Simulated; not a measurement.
The system is NaFeO2.

```
Fe Na O
1.0
     1.50900    0.87122    5.33705
    -1.50900    0.87122    5.33705
     0.00000   -1.74245    5.33705
Fe Na O
1 1 2
Direct
  0.50000 0.50000 0.50000
  0.00000 0.00000 0.00000
  0.23486 0.23486 0.23486
  0.76514 0.76514 0.76514
```

The cell is a database's computed one.

Base run:

```yaml
Program: an electronic-structure code
Functional: PBE
Potentials_or_basis: built-in PAW
Cutoff: "420 eV (not typed: the program's choice for these potentials)"
k_mesh: 9 × 9 × 9
Occupations: fermi-dirac, width 0.05 eV
Spin: collinear spin, ferromagnetic start
Starting_moments: "[4.5, 0.0, 0.0, 0.0] μB"
Fixed_moment: 4.5 μB
```

Its results: pressure 3.5 GPa; site moments Fe +3.58; Na +0.01; O +0.28 μB; largest force 0.022 eV/Å.

Q: The run is repeated on the same cell with these changes: fixed moment from 4.5 μB to 6 μB; moments at the start from [4.5, 0.0, 0.0, 0.0] to [6.0, 0.0, 0.0, 0.0]. What comes out?

A: Pressure 22.2 GPa; site moments Fe +3.86; Na +0.06; O +0.67 μB; largest force 0.506 eV/Å.

Caveats: the total moment is fixed, so each spin has its own Fermi level; a cell with one magnetic atom can't hold antiferromagnetic order, which such compounds often take; the thresholds are loose for stress.

Run times: of two timed runs behind this (PBE single point; inputs of 4 atoms), the shorter took 6.5 s of wall time and the longer 7.8 s, on 2 threads of Arm Neoverse V1. Launch command: `dft run input.yaml --threads 2 --pin off --max-ram 5632MiB --backend cpu --events-out ev --progress --plain --runs-dir out`. The hosts were shared with other jobs. The program was a development build.
